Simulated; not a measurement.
**Na₂Al₂B₂O₇: Coordination and ²³Na quadrupole coupling**

Cell: a Materials Project structure (computed, not necessarily an observed phase).

Space group Cc (No. 9); a = 4.8888, b = 8.4124, c = 15.5749 Å, β = 90.09°.

```csv
site,Wyckoff,site symmetry,x,y,z
Na1,4a,1,0.9986,0.9996,0.5000
Na3,4a,1,0.0058,0.9983,0.7500
Al5,4a,1,0.4917,0.8307,0.1389
Al7,4a,1,0.4930,0.1700,0.8611
B9,4a,1,0.4978,0.8339,0.6041
B11,4a,1,0.4974,0.1662,0.3959
O13,4a,1,0.4683,0.1777,0.7500
O15,4a,1,0.3733,0.0186,0.3946
O16,4a,1,0.3391,0.3025,0.3919
O17,4a,1,0.7790,0.1776,0.4012
O21,4a,1,0.6222,0.9815,0.6077
O22,4a,1,0.6563,0.6983,0.5987
O23,4a,1,0.2155,0.8228,0.6059
```

One atom of each set is listed; the run and its k-mesh use a cell of 26 atoms with edges of 4.86, 4.86, 15.57 Å.

All values are calculated (DFT, r2SCAN, plane waves and PAW, scalar-relativistic, 500 eV cutoff, Γ-centred 5×5×2 k-points, Fermi–Dirac smearing 0.02 eV), not measured.

Q(²³Na) = 104.0 mb.

Task: Order the Na environments from the weakest to the strongest quadrupole coupling.
A. Na1: 6 O at 2.40–2.50 Å
B. Na3: 9 O at 2.70–3.03 Å

Result: B (0.932 MHz, η = 0.85), A (2.43 MHz, η = 0.31).

Like point charges on the first shell alone (each adding as 1/d³) would give the same order.

At this cell the principal stresses reach 5 GPa in size with r2SCAN, which can matter for small gradients. The largest force is 0.3 eV/Å, so the atoms aren't at the calculated equilibrium and relaxing them would move these values.

The run behind this (26 atoms in its input) took 4.9 min of wall time on one thread of Arm Neoverse N1. Command: `dft run input.yaml --threads 1 --pin off --max-ram 2560MiB --backend cpu --events-out ev --progress --plain --runs-dir out`. The host was shared with other jobs. The program was a development build.
